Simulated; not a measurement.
**Structures of BAs: which is lowest?**

Plane-wave DFT with scalar-relativistic PAW potentials, cutoff 420 eV, Γ-centred meshes chosen by cell and gap, Gaussian smearing with energies taken to zero width. Every cell was relaxed (cell and atoms) in a run of its own, within the symmetry of its start. Functional: PBE.

Relaxed structures (starts from databases or built by putting these elements on another compound's sites):
A. F-43m, 2 atoms in the computed cell, a = 4.809 Å; sites (symmetry × multiplicity) B -43m × 4, As -43m × 4; start: database
B. P6_3mc, 4 atoms in the computed cell, a = 3.384 Å, c = 5.600 Å; sites (symmetry × multiplicity) B 3m. × 2, As 3m. × 2; start: database
C. P6_3/mmc, 4 atoms in the computed cell, a = 3.384 Å, c = 9.906 Å; sites (symmetry × multiplicity) B -6m2 × 2, As -6m2 × 2; start: built

Rank them by energy. Could pressure change the order?

```tsv
structure	group	E − E(lowest) (meV/atom)	V (Å³/atom)	gap on mesh (eV)
A	F-43m	0.0	13.90	1.20
B	P6_3mc	9.2	13.89	1.15
C	P6_3/mmc	379	24.56	0.75
```

A is lowest, 9 meV/atom under B. The two lowest differ in volume by under 3 %, too little for a first-order estimate of what pressure does to that pair (other pairs aren't weighed here); with rigid cells even 3 % in favour of the higher one would need about 4 GPa. Other structures may lie lower than all of these, and vibrations aren't counted.

Run times: 3 timed runs behind this (PBE cell relaxation; inputs of 2 to 4 atoms) needed 1.2 to 58 s of wall time each, on 1 to 4 threads of various AMD EPYC and Intel Xeon processors. Launch command of the longest: `dft run input.yaml --threads 1 --pin off --max-ram 2560MiB --backend cpu --events-out ev --progress --plain --runs-dir out`. The hosts were shared, so the times are rough. The program was a development build.
